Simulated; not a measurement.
## SrTiO3 — field gradients at the nuclei

The cell is a COD entry, atoms as given.

Space group I4/mcm (No. 140); a = 5.5110, c = 7.7960 Å.

```
site  Wyckoff  site symmetry       x       y       z
  Sr       4b           -42m  0.0000  0.5000  0.2500
  Ti       4c          4/m..  0.0000  0.0000  0.0000
  O5       4a            422  0.0000  0.0000  0.2500
  O7       8h           m.2m  0.2451  0.7451  0.0000
```

One atom of each set is listed; the run and its k-mesh use a cell of 10 atoms with edges of 5.51, 5.51, 5.51 Å.

The numbers come from a DFT calculation (PBE, plane waves and PAW, scalar-relativistic, 420 eV cutoff, Γ-centred 8×8×8 k-points, Fermi–Dirac smearing 0.02 eV).

V_zz is the principal component of the electric field gradient with the largest magnitude, η = (V_xx − V_yy)/V_zz and C_Q = eQV_zz/h.

Sr-87: I = 9/2, Q = 305.0 mb; Ti-49: I = 7/2, Q = 247.0 mb; ¹⁷O: I = 5/2, Q = -25.58 mb. Quadrupole moments are those of Pyykkö's year-2017 table.

```
site  atoms                                           first shell  V_zz (10²¹ V/m²)     η  C_Q (MHz)
  Sr      2                                   12 O at 2.73–2.78 Å            -0.071  0.00     -0.520
  Ti      2                                         6 O at 1.95 Å             0.012  0.00      0.071
  O5      2       2 Ti at 1.95 Å, angle 180°; also 4 Sr at 2.76 Å              1.24  0.00     -0.769
  O7      4  2 Ti at 1.95 Å, angle 178°; also 4 Sr at 2.73–2.78 Å              1.25  0.01     -0.770
```

An axis of threefold or higher order runs through Sr, Ti and O5, so V_zz lies along it and η is zero. At O7 V_zz points along the line of its two bonds (within 1°).

At this cell the PBE pressure is 5 GPa, so with PBE the cell would grow if it were relaxed. The values hang on the deposited positions: relaxing the atoms moves V_zz on Sr from -0.071 to -1.43, on Ti from 0.012 to -0.31. Without spin–orbit coupling (the program notes it for Sr) the gradients can shift by some per cent, and by up to a factor of two, as the program warns.

The run took 2.9 s of wall time (9.7 s of CPU time) and 0.75 GiB at its peak, on 4 threads of AMD EPYC 9R45 (Zen 5) (x86_64; 16 cores open to the job, memory cap 8.0 GiB, no GPU), a shared host with a load of 0.3 a core.
